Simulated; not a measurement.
PtRh, 6 atoms in the cell. The cell holds a slab with vacuum, 6 atoms: a = 2.741 Å, b = 2.741 Å, c = 26.191 Å, α = 90.00°, β = 90.00°, γ = 120.00°.  The cell isn't the ideal one: the (0 0 1) slab of PtRh, cut from the database cell, not relaxed.

```yaml
Program: an electronic-structure code
Task: single point
Functional: PBE
Potentials_or_basis: built-in PAW
Cutoff: "420 eV (not typed: the program's choice for these potentials)"
k_mesh: 11 × 11 × 1
Occupations: fermi-dirac, width 0.05 eV
Spin: no spin polarisation
Boundary_along_the_surface_normal: dipole_correction
Miller: "[0, 0, 1]"
Bulk_formula: PtRh
```

Potentials or basis: built-in PAW.

Run with:

```console
$ dft run input.yaml --threads 4 --pin off --max-ram 11264MiB --backend cpu --events-out ev --progress --plain --runs-dir out
```

Hardware: 4 threads of Intel(R) Xeon(R) Platinum 8259CL CPU @ 2.50GHz (Skylake/Cascade Lake), with other jobs on the host.

Q: Estimate the wall time of this run.

A: Wall time 7.4 s on 4 threads of Intel(R) Xeon(R) Platinum 8259CL CPU @ 2.50GHz (Skylake/Cascade Lake) (shared host), peak memory 0.66 GiB. Counts: scf iterations 10, plane waves 3345, k points 16, bands 63.
